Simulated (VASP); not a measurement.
Runs of VASP 6.6.1 on KNbO3. Symmetry: P4mm, No. 99, tetragonal system. Conventional cell: a = 3.996 Å, b = 3.996 Å, c = 4.063 Å, α = 90.00°, β = 90.00°, γ = 90.00°. Nb (site symmetry 4mm) is surrounded by 5 O at 1.85 to 2.00 Å. K (site symmetry 4mm) is surrounded by 12 O at 2.79 to 2.91 Å. O (site symmetry 2mm) has 2 Nb at 2.00 Å as nearest neighbours. O (site symmetry 4mm) is surrounded by 1 Nb at 1.85 Å. Measurements of this composition are mostly on another form, of space group No. 38.

```csv
task,level,potentials or basis,spin,U,cell,k mesh,cutoff (eV),smearing,LDAUTYPE,hund's J,gap on the mesh (eV),pressure (GPa),largest force (eV/Å)
optical spectrum,r2SCAN+U,"VASP PAW PBE potentials, release 64 (Nb_sv, K_sv, O)",off,Nb d U = 5 eV,volume scaled by 0.96,7 × 7 × 7,520,fermi-dirac 0.05 eV,-,-,2.85,(b),1.87
single point,LDA+U,"VASP PAW LDA potentials, release 64 (Nb_sv, K_sv, O)",off,"Nb d U = 8 eV, J = 1.0 eV",as given,7 × 7 × 7,520,tetrahedron,2,1,2.41,(c),1.83
single point,PBE,"VASP PAW PBE potentials, release 64 (Nb_pv, K_sv, O)",off,-,as given,7 × 7 × 7,520,gaussian 0.1 eV,-,-,1.61,(a),0.60
single point,RPBE,"VASP PAW PBE potentials, release 64 (Nb_pv, K_pv, O)","SOC, no magnetisation",-,as given,5 × 5 × 5,500,tetrahedron,-,-,-,12.7,0.55
```

Question: Fill in the values left out.

Answer: (a) 7.8; (b) 12.0; (c) -1.2.

Caveats: an odd mesh through Γ misses points on the zone boundary, where band edges often lie (some runs); the PAW data sets were made with another functional, which shifts forces and pressure a little (some runs); spectra need much finer meshes, so this one isn't converged (some runs); independent-particle spectra lack excitons (some runs); forces of over 1 eV/Å show positions far from the minimum, so gaps and moduli don't describe the material at rest (some runs).

A k mesh can miss the band edges, and rows without SOC leave out spin-orbit coupling on Nb.

The runs don't all hold the same shells in valence.

Timing: 4 timed runs behind this (inputs of 5 atoms) took 45 s to 6.6 min of wall time each, on one MPI rank of AMD EPYC 7R13 (Zen 3). Among them: PBE single point, 45 s; LDA+U single point, 69 s; RPBE single point with spin-orbit coupling, 3.9 min. Launch command of the longest: `mpirun -np 1 vasp_std > vasp.out`. Each time covers all that its run computed. The hosts were shared with other jobs, which can slow a run.
